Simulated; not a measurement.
Orbital-resolved density of states of LiCuS2

```
CELL_PARAMETERS angstrom
3.86608 -1.71055 0.00000
3.86608 1.71055 0.00000
-2.80107 0.00000 5.37265
ATOMIC_POSITIONS crystal
Li 0.50000 0.50000 0.50000
Cu 0.50000 0.50000 0.00000
S 0.87316 0.87316 0.73433
S 0.12684 0.12684 0.26566
```

Atoms are numbered in the order listed.

Structure from Materials Project entry mp-753722 (possibly hypothetical), not relaxed further.

Method: DFT, PBEsol, all-electron LAPW, scalar-relativistic.

Settings: a Γ-centred 13×13×8 k mesh, Fermi–Dirac smearing of 0.03 eV, basis error target 1 meV/atom, no spin polarisation.

States per eV for one atom of each kind, in 0.4 eV bins named by their centres, from the Fermi level, projected on a minimal set of Löwdin-orthogonalised atomic shells; orbitals are real harmonics on the Cartesian axes, equal curves share a column, and empty bins are left out, as is all above 5.6 eV, near the top of the computed bands.

Cu2 3d:

```
# E all dz2 dxz dyz dx2-y2 dxy
-13.5 0.02 0.00 0.00 0.00 0.02 0.00
-13.1 0.03 0.00 0.00 0.00 0.03 0.00
-12.7 0.02 0.00 0.00 0.00 0.01 0.00
-12.3 0.01 0.00 0.00 0.01 0.00 0.00
-11.9 0.06 0.00 0.00 0.06 0.00 0.00
-11.5 0.15 0.00 0.00 0.14 0.00 0.00
-5.9 0.17 0.09 0.01 0.01 0.07 0.00
-5.5 0.31 0.15 0.01 0.04 0.11 0.00
-5.1 0.50 0.12 0.00 0.26 0.11 0.01
-4.7 1.66 0.11 0.00 1.43 0.08 0.04
-4.3 0.92 0.22 0.01 0.48 0.18 0.03
-3.9 1.54 0.31 0.14 0.27 0.21 0.61
-3.5 2.83 0.48 0.50 0.52 0.19 1.14
-3.1 3.47 0.64 1.78 0.17 0.41 0.47
-2.7 4.45 0.98 1.44 0.19 0.77 1.07
-2.3 4.37 1.29 0.21 0.11 2.15 0.62
-1.9 1.22 0.35 0.14 0.09 0.38 0.26
-1.5 0.79 0.10 0.29 0.06 0.08 0.27
-1.1 0.66 0.08 0.22 0.06 0.06 0.23
-0.7 0.52 0.04 0.20 0.04 0.03 0.21
-0.3 0.12 0.01 0.04 0.06 0.01 0.00
0.1 0.14 0.00 0.00 0.13 0.00 0.00
0.5 0.18 0.00 0.00 0.18 0.00 0.01
0.9 0.27 0.00 0.00 0.26 0.00 0.01
1.3 0.24 0.00 0.00 0.23 0.00 0.01
1.7 0.13 0.00 0.00 0.13 0.00 0.00
2.1 0.01 0.00 0.00 0.01 0.00 0.00
4.1 0.01 0.00 0.00 0.00 0.01 0.00
4.5 0.02 0.00 0.00 0.00 0.01 0.00
4.9 0.01 0.00 0.00 0.00 0.01 0.00
5.3 0.01 0.00 0.00 0.00 0.00 0.00
```

S3 3p:

```
# E all pz px py
-13.5 0.01 0.00 0.00 0.00
-13.1 0.02 0.02 0.00 0.00
-12.7 0.03 0.02 0.00 0.01
-12.3 0.03 0.03 0.00 0.01
-11.9 0.02 0.02 0.00 0.01
-11.5 0.01 0.01 0.00 0.00
-5.9 0.37 0.15 0.01 0.21
-5.5 0.54 0.27 0.01 0.25
-5.1 0.49 0.29 0.01 0.19
-4.7 0.94 0.30 0.02 0.62
-4.3 0.52 0.17 0.05 0.30
-3.9 0.82 0.17 0.44 0.21
-3.5 1.01 0.26 0.59 0.16
-3.1 0.61 0.08 0.36 0.17
-2.7 0.55 0.26 0.09 0.21
-2.3 0.85 0.39 0.15 0.31
-1.9 1.01 0.29 0.31 0.42
-1.5 1.24 0.14 0.76 0.34
-1.1 1.22 0.23 0.83 0.16
-0.7 1.18 0.18 0.90 0.10
-0.3 0.31 0.14 0.10 0.06
0.1 0.26 0.18 0.01 0.07
0.5 0.31 0.22 0.01 0.08
0.9 0.49 0.31 0.01 0.17
1.3 0.52 0.27 0.01 0.24
1.7 0.34 0.23 0.01 0.10
2.1 0.04 0.03 0.00 0.01
3.7 0.01 0.00 0.01 0.00
4.1 0.04 0.01 0.01 0.01
4.5 0.07 0.02 0.03 0.03
4.9 0.10 0.02 0.02 0.07
5.3 0.14 0.03 0.01 0.09
```

Li1 2s:

```
# E all
-13.5 0.11
-13.1 0.09
-12.7 0.05
-12.3 0.08
-11.9 0.05
-11.5 0.02
-5.9 0.02
-5.5 0.02
-5.1 0.02
-4.7 0.04
-4.3 0.03
-3.9 0.10
-3.5 0.05
-3.1 0.02
-2.7 0.02
-2.3 0.05
-1.9 0.05
-1.5 0.06
-1.1 0.02
-0.7 0.01
0.9 0.01
3.3 0.01
3.7 0.09
4.1 0.17
4.5 0.16
4.9 0.08
5.3 0.14
```

Cu2 4s:

```
# E all
-13.5 0.16
-13.1 0.23
-12.7 0.12
-12.3 0.03
-11.9 0.02
-11.5 0.01
-5.9 0.14
-5.5 0.14
-5.1 0.06
-4.7 0.06
-4.3 0.06
-3.9 0.05
-3.5 0.05
-3.1 0.03
-2.7 0.04
-2.3 0.27
-1.9 0.07
-1.5 0.03
-1.1 0.02
-0.7 0.01
-0.3 0.01
0.5 0.01
0.9 0.02
1.3 0.01
3.7 0.02
4.1 0.12
4.5 0.27
4.9 0.42
5.3 0.52
```

S3 3s:

```
# E all
-13.5 0.31
-13.1 0.56
-12.7 0.61
-12.3 0.80
-11.9 0.69
-11.5 1.23
-5.9 0.01
-5.5 0.02
-5.1 0.02
-4.7 0.03
-4.3 0.04
-3.9 0.04
-3.5 0.05
-3.1 0.02
-2.7 0.03
-2.3 0.03
-1.9 0.02
-1.5 0.01
-1.1 0.01
-0.7 0.01
-0.3 0.01
0.1 0.02
0.5 0.02
0.9 0.02
1.3 0.01
3.7 0.01
4.1 0.03
4.5 0.05
4.9 0.03
5.3 0.03
```

Run time: the run behind this (4 atoms in its input) needed 4.4 min of wall time on one thread of Arm Neoverse V2, with a peak memory of 2.5 GiB. The command was `dft run input.yaml --threads 1 --pin off --max-ram 4096MiB --backend cpu --events-out ev --progress --plain --runs-dir out`. The host was shared, so the time is rough. The program was a development build.
